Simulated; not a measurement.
Ga2Cu:

```
Ga Cu
1.0
     2.83000    0.00000    0.00000
     0.00000    2.83000    0.00000
     0.00000    0.00000    5.83900
Ga Cu
2 1
Direct
  0.50000 0.50000 0.70500
  0.50000 0.50000 0.29500
  0.00000 0.00000 0.00000
```

```yaml
Program: an electronic-structure code
Task: relaxation of cell and atoms
Functional: PBE
Dispersion: D3(BJ)-ATM
Potentials_or_basis: built-in PAW
Cutoff: "420 eV (not typed: the program's choice for these potentials)"
k_mesh: 9 × 9 × 5
Occupations: fermi-dirac, width 0.05 eV
Spin: no spin polarisation
```

At the start: volume 15.59 Å³/atom.

Q: Where does the relaxation end?

A: It ends after 6 steps and the volume is 15.28 Å³/atom (-2.0 %); space group P4/mmm (No. 123, to 0.05 Å).

Step by step:
| step | energy change (eV) | largest force (eV/Å) | volume (Å³) |
| --- | --- | --- | --- |
| 1 | 0.0000 | 0.9330 | 46.76 |
| 2 | -0.0564 | 0.2990 | 45.91 |
| 3 | -0.0642 | 0.0067 | 45.75 |
| 4 | -0.0643 | 0.0038 | 45.84 |
| 5 | -0.0643 | 0.0002 | 45.84 |
| 6 | -0.0638 | 0.0003 | 45.84 |

Final structure:
```
Ga Cu
1.0
     2.82681    0.00000    0.00000
     0.00000    2.82681    0.00000
     0.00000    0.00000    5.73656
Ga Cu
2 1
Direct
  0.50000 0.50000 0.71637
  0.50000 0.50000 0.28363
  0.00000 0.00000 0.00000
```

Caveat: the plane-wave basis is chosen anew once the cell has moved, so the energies of steps on either side of that aren't comparable; pairwise dispersion overbinds metals, which lowers pressure and volume.

Time and hardware: the run behind this (3 atoms in its input) took 14 s on 2 threads of Arm Neoverse V1, with a peak memory of 0.37 GiB. Launch command: `dft run input.yaml --threads 2 --pin off --max-ram 5632MiB --backend cpu --events-out ev --progress --plain --runs-dir out`. The host was shared, and the program was a development build.
